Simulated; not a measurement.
Crystal: BePd.

```xyz
2
Lattice="2.8130 0.0000 0.0000 0.0000 2.8130 0.0000 0.0000 0.0000 2.8130" Properties=species:S:1:pos:R:3 pbc="T T T"
Pd    1.4065    1.4065    1.4065
Be    0.0000    0.0000    0.0000
```

- Program: an electronic-structure code
- Task: relaxation of cell and atoms
- Functional: LDA
- Potentials or basis: all-electron LAPW, scalar-relativistic
- Basis error allowed: 0.001 eV/atom
- k mesh: 9 × 9 × 9
- Occupations: fermi-dirac, width 0.05 eV
- Spin: no spin polarisation
- Hubbard terms: Pd d U = 2 eV

At the start: volume 11.13 Å³/atom.

**Question.** How do energy, volume and symmetry change on relaxing?

**Answer.** Over 5 steps the energy falls by 13.3 meV/atom and the volume is 10.64 Å³/atom (-4.4 %); space group Pm-3m (No. 221, to 0.05 Å).

Step by step:
| step | energy change (eV) | largest force (eV/Å) | volume (Å³) |
| --- | --- | --- | --- |
| 1 | 0.0000 | 0.0000 | 22.26 |
| 2 | -0.0254 | 0.0000 | 21.08 |
| 3 | -0.0266 | 0.0000 | 21.30 |
| 4 | -0.0266 | 0.0000 | 21.29 |
| 5 | -0.0266 | 0.0000 | 21.29 |

Final structure:
```cif
data_structure
_symmetry_space_group_name_H-M 'P 1'
_symmetry_Int_Tables_number 1
_cell_length_a 2.7714
_cell_length_b 2.7714
_cell_length_c 2.7714
_cell_angle_alpha 90.000
_cell_angle_beta 90.000
_cell_angle_gamma 90.000
_cell_volume 21.29
loop_
_atom_site_label
_atom_site_type_symbol
_atom_site_fract_x
_atom_site_fract_y
_atom_site_fract_z
_atom_site_occupancy
Pd1 Pd 0.50000 0.50000 0.50000 1
Be1 Be 0.00000 0.00000 0.00000 1
```

Caveat: U is the effective U less J, on atomic orbitals that reach past the spheres; U without spin polarisation on a metal has little footing; the U is typed as a test and isn't derived for this compound.

The LDA+U cell relaxation behind this (2 atoms in its input) needed 18 s (wall time) on one thread of Arm Neoverse V2, with a peak memory of 0.3 GiB. The command was `dft run input.yaml --threads 1 --pin off --max-ram 3072MiB --backend cpu --events-out ev --progress --plain --runs-dir out`. The host was shared with other jobs. The program was a development build.
